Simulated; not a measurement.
## CaAlSiHO5 — electric field gradients

The cell is an entry of the Crystallography Open Database (COD), its atoms then relaxed with PBE in this cell.

```
Ca Al Si H O
1.0
     5.68300    0.00000    0.00000
     0.00000    7.05500    0.00000
     0.00000    0.00000    8.54200
Ca Al Si H O
4 4 4 4 20
Direct
  0.02923 0.36294 0.66473
  0.52923 0.13706 0.33527
  0.97077 0.86294 0.83527
  0.47077 0.63706 0.16473
  0.74356 0.26093 0.99537
  0.24356 0.23907 0.00463
  0.25644 0.76093 0.50463
  0.75644 0.73907 0.49537
  0.51222 0.62019 0.81048
  0.01222 0.87981 0.18952
  0.48778 0.12019 0.68952
  0.98778 0.37981 0.31048
  0.01974 0.52552 0.99328
  0.51974 0.97448 0.00672
  0.98026 0.02552 0.50672
  0.48026 0.47448 0.49328
  0.48948 0.42874 0.92946
  0.98948 0.07126 0.07054
  0.51052 0.92874 0.57054
  0.01052 0.57126 0.42946
  0.57387 0.78911 0.93336
  0.07387 0.71089 0.06664
  0.42613 0.28911 0.56664
  0.92613 0.21089 0.43336
  0.26575 0.64820 0.71114
  0.76575 0.85180 0.28886
  0.73425 0.14820 0.78886
  0.23425 0.35180 0.21114
  0.74333 0.61218 0.69328
  0.24333 0.88782 0.30672
  0.25667 0.11218 0.80672
  0.75667 0.38782 0.19328
  0.00471 0.39757 0.93493
  0.50471 0.10243 0.06507
  0.99529 0.89757 0.56507
  0.49529 0.60243 0.43493
```

Sites (sets of like atoms) are named by element and the number of their first atom in this list.

The numbers come from a DFT calculation (PBE, plane waves and PAW, scalar-relativistic, 420 eV cutoff, Γ-centred 4×3×3 k-points, Fermi–Dirac smearing 0.02 eV).

C_Q = eQV_zz/h, which is 24.18 MHz for Q = 1 b and V_zz = 10²¹ V/m²; η = (V_xx − V_yy)/V_zz. Directions are in the Cartesian axes of the cell vectors above, for the atom listed; none is given where the gradient is under 0.02 or η is above 0.95.

| site | first atom | first shell | V_zz (10²¹ V/m²) | η | direction of V_zz (x, y, z) |
| --- | --- | --- | --- | --- | --- |
| Ca | 1 | 8 O at 2.32–2.50 Å | -2.69 | 0.14 | -0.09 0.34 0.94 |
| Al | 5 | 6 O at 1.84–2.04 Å | 2.46 | 0.93 | -0.62 0.76 -0.18 |
| Si | 9 | 4 O at 1.63–1.70 Å | 2.07 | 0.91 | -0.14 0.93 -0.35 |
| H | 13 | 1 O at 1.03 Å; also 1 O at 1.48 Å | 1.86 | 0.04 | 0.07 0.89 0.46 |
| O17 | 17 | 1 Si at 1.70 Å, 2 Al at 1.95–2.04 Å; also 1 Ca at 2.49 Å | 6.63 | 0.75 | 0.08 0.77 -0.63 |
| O21 | 21 | 1 Si at 1.63 Å; also 1 H at 1.48 Å, 2 Ca at 2.32–2.46 Å | 5.54 | 0.19 | 0.20 0.75 0.63 |
| O25 | 25 | 1 Si at 1.65 Å, 1 Al at 1.94 Å, angle 123°; also 2 Ca at 2.45–2.50 Å | 6.47 | 0.25 | 0.68 -0.21 0.70 |
| O29 | 29 | 1 Si at 1.65 Å, 1 Al at 1.91 Å, angle 123°; also 2 Ca at 2.41–2.50 Å | 6.24 | 0.44 | -0.67 -0.21 0.72 |
| O33 | 33 | 1 H at 1.03 Å, 2 Al at 1.84–1.86 Å; also 1 Ca at 2.33 Å | 7.47 | 0.64 | 0.08 0.94 0.33 |

At H V_zz points along its bond to O (within 2°). At O17 V_zz points along its shortest bond, to Si (within 3°). At O21 V_zz points along its bond to Si (within 2°).

Where η is near 1 the sign of V_zz means little.

The relaxation (8 steps) took 7.3 min of wall time (7.3 min of CPU time) and 0.9 GiB at its peak, on 1 thread of Arm Neoverse V1 (aarch64; 8 cores open to the job, memory cap 3.0 GiB, no GPU), a shared host with a load of 0.5 a core.
